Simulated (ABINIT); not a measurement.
The system is MnIr.

```xyz
2
Lattice="2.5978 0.0000 0.0000 0.0000 2.5978 0.0000 0.0000 0.0000 3.5692" Properties=species:S:1:pos:R:3 pbc="T T T"
Ir    0.0000    0.0000    0.0000
Mn    1.2989    1.2989    1.7846
```

The cell isn't the ideal one: cell relaxed.

Base run:

| Quantity | Value |
| --- | --- |
| Program | ABINIT 10.8.3 (patched build) |
| Functional | LDA |
| Potentials or basis | PseudoDojo NC SR LDA v0.4.1 standard |
| Cutoff | 1306 eV |
| k mesh | 8 × 8 × 5 |
| Occupations | fermi-dirac, width 0.05 eV |
| Spin | collinear spin, ferromagnetic start |
| Starting moments | [0.6, 4.0] μB |

Its results: pressure 0.0 GPa; net moment 0.35 μB per cell; site moments Ir -0.05; Mn +0.39 μB.

Task: The run is repeated on the same cell with these changes: k mesh from 8 × 8 × 5 to 14 × 14 × 10, shifted; occupations from fermi-dirac, width 0.05 eV to gaussian, width 0.1 eV. What comes out?

Result: Pressure 1.0 GPa; net moment 0.60 μB per cell; site moments Ir -0.05; Mn +0.62 μB.

Caveats: small starting moments can end in a higher magnetic state in this program; the moment fell far below its start of 4 μB, so a state of higher moment may lie lower in energy.

Cost: of two timed runs behind this (inputs of 2 atoms), the shorter took 79 s of wall time and the longer 8.2 min, on 4 MPI ranks of Arm Neoverse V2. For example: LDA single point, 79 s. The hosts were shared, so the times are rough.
